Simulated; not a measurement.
**Ca: how the axes shrink under pressure**

Ca, P6_3/mmc, a = 3.906 Å, c = 6.420 Å. This isn't the element's structure at ambient conditions. The program: PBE, PAW, 420 eV, Γ-centred 12×12×8 mesh on 2 atoms, Gaussian smearing 0.10 eV; no spin polarisation. Cell and atoms are relaxed at each pressure, and no other structure is tried, so the rows at high pressure may lie past a change of phase. y = 100 ln(c/c0) with c0 = 6.4199 Å, so nearly a change in per cent. The pressures are the targets, met within 0.03 GPa.

| P (GPa) | y | 100 ln(a/a0) |
| --- | --- | --- |
| -2.0 | ? | ? |
| 0.0 | 0.00 | 0.00 |
| 2.0 | -3.02 | -3.44 |
| 5.0 | -6.20 | -7.31 |
| 10.0 | -10.66 | -11.91 |
| 20.0 | -16.33 | -18.46 |
| 40.0 | -24.50 | -26.67 |

Question: Fit y = c1 P + c2 P² to the other rows, give the linear compressibility along c, and predict the missing y.

Answer: Least squares on the rows shown. y = −1.1296 P + 0.013055 P². The linear compressibility along c is −c1/100 = 11.30 per TPa, against 12.96 along a from the same fit to the last column (its missing entry is 5.05): the crystal is about as stiff along both at low pressure. The runs next to zero pressure give 18.89 and 21.33, so a parabola over the whole range misstates the start. With a term in P³ added, the coefficient of P becomes -1.445, 28 % more, which shows how far this figure hangs on the form. At P = -2.0 the fit asked for gives 2.31. The run gave 4.51, so the fit is 2.20 too low, 7.6 % of the span of the series, against an rms of 0.78 on the fitted rows. The row lies outside the fitted range. With a term in P³ added, a fit to the same known rows predicts 3.06, which recovers part of the miss; the known rows don't hold the rest.

The mesh isn't the same in all rows (12×12×8, 15×15×8).

Time and hardware: 7 of the runs behind this (inputs of 2 atoms) needed 19 to 31 s of wall time each (median 27 s), on 1 to 2 threads of Arm Neoverse V2 (where recorded). Of these: PBE cell relaxation, 21 s on 2 threads. Launch command of the longest: `dft run input.yaml --threads 1 --pin off --max-ram 1331MiB --backend cpu --events-out ev --progress --plain --runs-dir out`. Some hosts were shared, and the program was a development build.
